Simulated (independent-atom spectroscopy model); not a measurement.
## KGdS₂: ion backscattering

Material: KGdS₂, density 4.127 g/cm³ (from a cell in the Crystallography Open Database). Calculated for a thin film: kinematic factor at the mean atomic weight, Rutherford cross section in the laboratory frame with L'Ecuyer screening, area = atoms × cross section. Energy loss, isotope splitting and nuclear resonances are left out, resolution is ideal, and atoms about as light as the ion give no peak.

Conditions: 2 MeV ⁴He ions, scattering angle 150°.

```
energy (keV)  assignment  relative intensity  kinematic factor  cross section (b/sr)
        1252           S                12.3            0.6259                 0.370
        1363           K                 8.8            0.6815                 0.526
        1819          Gd               100.0            0.9094                  6.01
```

Question: How do the shares of the listed intensity compare with the atomic fractions?

Answer: Gd: 82.6 % of the intensity, 25.0 % of the atoms; S: 10.2 % of the intensity, 50.0 % of the atoms; K: 7.2 % of the intensity, 25.0 % of the atoms. The Rutherford cross section grows roughly as Z².
